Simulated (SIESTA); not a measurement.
# BiO (R3m) in SIESTA: further runs, part 2 of 2

SIESTA 5.4.2.

**3. Single point, LDA, 20.33 Å³/atom**

Input file BiO.fdf:

```
SystemName                      BiO
SystemLabel                     BiO
NumberOfSpecies                 2
NumberOfAtoms                   2
%block ChemicalSpeciesLabel
  1  83 Bi
  2   8 O
%endblock ChemicalSpeciesLabel

LatticeConstant                 1.0 Ang
%block LatticeVectors
     1.9590728313     1.1310712265     3.0585898092
    -1.9590728313     1.1310712265     3.0585898092
     0.0000000000    -2.2621424530     3.0585898092
%endblock LatticeVectors
AtomicCoordinatesFormat         Fractional
%block AtomicCoordinatesAndAtomicSpecies
     0.0072720000     0.0072720000     0.0072720000  1  Bi
     0.2677280000     0.2677280000     0.2677280000  2  O
%endblock AtomicCoordinatesAndAtomicSpecies

%block kgrid.MonkhorstPack
    8   0   0  0.0
    0   8   0  0.0
    0   0   8  0.0
%endblock kgrid.MonkhorstPack
XC.Functional                   LDA
XC.Authors                      PW92
PAO.BasisSize                   DZP
PAO.EnergyShift                 0.003 Ry
Mesh.Cutoff                     800 Ry
OccupationFunction              FD
ElectronicTemperature           0.05 eV
MaxSCFIterations                120
SCF.MustConverge                false
SCF.Mixer.Method                Pulay
SCF.Mixer.Weight                0.25
SCF.Mixer.History               8
SCF.DM.Tolerance                5.0e-05
SCF.H.Tolerance                 1.0e-03 eV
WriteForces                     true
Charge.Mulliken                 end
%block PAO.Basis
  Bi 4
  n=6 0 2
    5.772 0.000
  n=6 1 2
    8.049 0.000
  n=5 2 2
    3.889 0.000
  n=6 2 1
    8.049
%endblock PAO.Basis
```

Potentials or basis: PseudoDojo 0.4 standard (LDA files), DZP (energy shift 0.003 Ry; two zetas on semicore shells).

Started as:

```bash
siesta < BiO.fdf > BiO.out 2>&1
```

Hardware: 1 thread of Intel Xeon 6975P-C (Granite Rapids), shared host.

It converged, with:

- Free energy: -2676.6098 eV
- Pressure: 2.8 GPa
- Largest force: 0.028 eV/Å
- Band gap on the k mesh: none (metal or under the smearing width)

Caveat: spin-orbit coupling is left out, which moves the levels of the heavy elements; the basis of atomic orbitals isn't converged, which shifts pressures, moduli and gaps; an odd number of electrons without spin polarisation forces a metal; a magnetic or distorted state may lie lower.

**4. Single point, LDA, 20.76 Å³/atom**

Changes to BiO.fdf since step 3:

```diff
@@ -11,5 +11,5 @@
 %block LatticeVectors
-     1.9590728313     1.1310712265     3.0585898092
-    -1.9590728313     1.1310712265     3.0585898092
-     0.0000000000    -2.2621424530     3.0585898092
+     1.9728695734     1.1390367793     3.0801298838
+    -1.9728695734     1.1390367793     3.0801298838
+     0.0000000000    -2.2780735586     3.0801298838
 %endblock LatticeVectors
```

Started as:

```bash
siesta < BiO.fdf > BiO.out 2>&1
```

Hardware: 1 thread of Intel Xeon 6975P-C (Granite Rapids), shared host.

The run converged. Its results:

- Free energy: -2676.6190 eV
- Pressure: 0.7 GPa
- Largest force: 0.037 eV/Å
- Band gap on the k mesh: none (metal or under the smearing width)

Caveat: spin-orbit coupling is left out, which moves the levels of the heavy elements; the basis of atomic orbitals isn't converged, which shifts pressures, moduli and gaps; an odd number of electrons without spin polarisation forces a metal; a magnetic or distorted state may lie lower.

**5. Single point, LDA, 21.20 Å³/atom**

Changes to BiO.fdf since step 4:

```diff
@@ -11,5 +11,5 @@
 %block LatticeVectors
-     1.9728695734     1.1390367793     3.0801298838
-    -1.9728695734     1.1390367793     3.0801298838
-     0.0000000000    -2.2780735586     3.0801298838
+     1.9864760004     1.1468924536     3.1013728301
+    -1.9864760004     1.1468924536     3.1013728301
+     0.0000000000    -2.2937849072     3.1013728301
 %endblock LatticeVectors
```

Started as:

```bash
siesta < BiO.fdf > BiO.out 2>&1
```

It converged, with:

```
Free energy            : -2676.6175 eV
Pressure               : -1.2 GPa
Largest force          : 0.048 eV/Å
Band gap on the k mesh : none (metal or under the smearing width)
```

Caveat: spin-orbit coupling is left out, which moves the levels of the heavy elements; the basis of atomic orbitals isn't converged, which shifts pressures, moduli and gaps; an odd number of electrons without spin polarisation forces a metal; a magnetic or distorted state may lie lower.

**6. Single point, LDA, 21.63 Å³/atom**

Changes to BiO.fdf since step 5:

```diff
@@ -11,5 +11,5 @@
 %block LatticeVectors
-     1.9864760004     1.1468924536     3.1013728301
-    -1.9864760004     1.1468924536     3.1013728301
-     0.0000000000    -2.2937849072     3.1013728301
+     1.9998985427     1.1546419620     3.1223286876
+    -1.9998985427     1.1546419620     3.1223286876
+     0.0000000000    -2.3092839240     3.1223286876
 %endblock LatticeVectors
```

Potentials or basis: PseudoDojo 0.4 standard (LDA files), DZP (energy shift 0.003 Ry; two zetas on semicore shells).

Started as:

```bash
siesta BiO.fdf > BiO.out 2>&1
```

Hardware: 1 thread of Intel Xeon 6975P-C (Granite Rapids), shared host.

It converged, with:

| Quantity | Value |
| --- | --- |
| Free energy | -2676.6066 eV |
| Pressure | -2.8 GPa |
| Largest force | 0.056 eV/Å |
| Band gap on the k mesh | none (metal or under the smearing width) |

Caveat: spin-orbit coupling is left out, which moves the levels of the heavy elements; the basis of atomic orbitals isn't converged, which shifts pressures, moduli and gaps; an odd number of electrons without spin polarisation forces a metal; a magnetic or distorted state may lie lower.

**7. Single point, LDA, 22.06 Å³/atom**

Changes to BiO.fdf since step 6:

```diff
@@ -11,5 +11,5 @@
 %block LatticeVectors
-     1.9998985427     1.1546419620     3.1223286876
-    -1.9998985427     1.1546419620     3.1223286876
-     0.0000000000    -2.3092839240     3.1223286876
+     2.0131432899     1.1622888204     3.1430069636
+    -2.0131432899     1.1622888204     3.1430069636
+     0.0000000000    -2.3245776407     3.1430069636
 %endblock LatticeVectors
```

Started as:

```bash
siesta < BiO.fdf > BiO.out 2>&1
```

It converged, with:

```yaml
Free_energy: -2676.5872 eV
Pressure: -4.3 GPa
Largest_force: 0.064 eV/Å
Band_gap_on_the_k_mesh: none (metal or under the smearing width)
```

Caveat: spin-orbit coupling is left out, which moves the levels of the heavy elements; the basis of atomic orbitals isn't converged, which shifts pressures, moduli and gaps; an odd number of electrons without spin polarisation forces a metal; a magnetic or distorted state may lie lower.

**8. Single point, LDA, 22.50 Å³/atom**

Changes to BiO.fdf since step 7:

```diff
@@ -11,5 +11,5 @@
 %block LatticeVectors
-     2.0131432899     1.1622888204     3.1430069636
-    -2.0131432899     1.1622888204     3.1430069636
-     0.0000000000    -2.3245776407     3.1430069636
+     2.0262160152     1.1698363618     3.1634166717
+    -2.0262160152     1.1698363618     3.1634166717
+     0.0000000000    -2.3396727237     3.1634166717
 %endblock LatticeVectors
```

Started as:

```bash
siesta BiO.fdf > BiO.out 2>&1
```

Results (log left out):

```yaml
Free_energy: -2676.5603 eV
Pressure: -5.6 GPa
Largest_force: 0.071 eV/Å
Band_gap_on_the_k_mesh: none (metal or under the smearing width)
```

Caveat: spin-orbit coupling is left out, which moves the levels of the heavy elements; the basis of atomic orbitals isn't converged, which shifts pressures, moduli and gaps; an odd number of electrons without spin polarisation forces a metal; a magnetic or distorted state may lie lower.

**9. Single point, LDA, 22.93 Å³/atom**

Changes to BiO.fdf since step 8:

```diff
@@ -11,5 +11,5 @@
 %block LatticeVectors
-     2.0262160152     1.1698363618     3.1634166717
-    -2.0262160152     1.1698363618     3.1634166717
-     0.0000000000    -2.3396727237     3.1634166717
+     2.0391221977     1.1772877498     3.1835663657
+    -2.0391221977     1.1772877498     3.1835663657
+     0.0000000000    -2.3545754995     3.1835663657
 %endblock LatticeVectors
```

Potentials or basis: PseudoDojo 0.4 standard (LDA files), DZP (energy shift 0.003 Ry; two zetas on semicore shells).

Started as:

```bash
siesta BiO.fdf > BiO.out 2>&1
```

The run converged. Its results:

| Property | Result |
| --- | --- |
| Free energy | -2676.5266 eV |
| Pressure | -6.8 GPa |
| Largest force | 0.078 eV/Å |
| Band gap on the k mesh | none (metal or under the smearing width) |

Caveat: spin-orbit coupling is left out, which moves the levels of the heavy elements; the basis of atomic orbitals isn't converged, which shifts pressures, moduli and gaps; an odd number of electrons without spin polarisation forces a metal; a magnetic or distorted state may lie lower.

**10. Equation of state, LDA**

This step only gathers the single runs of the series.

Results:

```yaml
Equilibrium_volume: 20.92 Å³/atom
Bulk_modulus_at_fixed_shape_and_positions: 91 GPa
Pressure_derivative_of_the_bulk_modulus: 4.5
```

Energy against volume, from the lowest point:
```csv
volume (Å³/atom),energy (meV/atom)
20.332,4.61
20.765,0.00
21.197,0.73
21.630,6.21
22.063,15.90
22.495,29.37
22.928,46.22
```

Caveat: the cell was scaled at fixed shape and fractional positions, which overstates the stiffness of a crystal with free parameters, most of all of layers and chains; spin-orbit coupling is left out, which moves the levels of the heavy elements; the basis of atomic orbitals isn't converged, which shifts pressures, moduli and gaps.
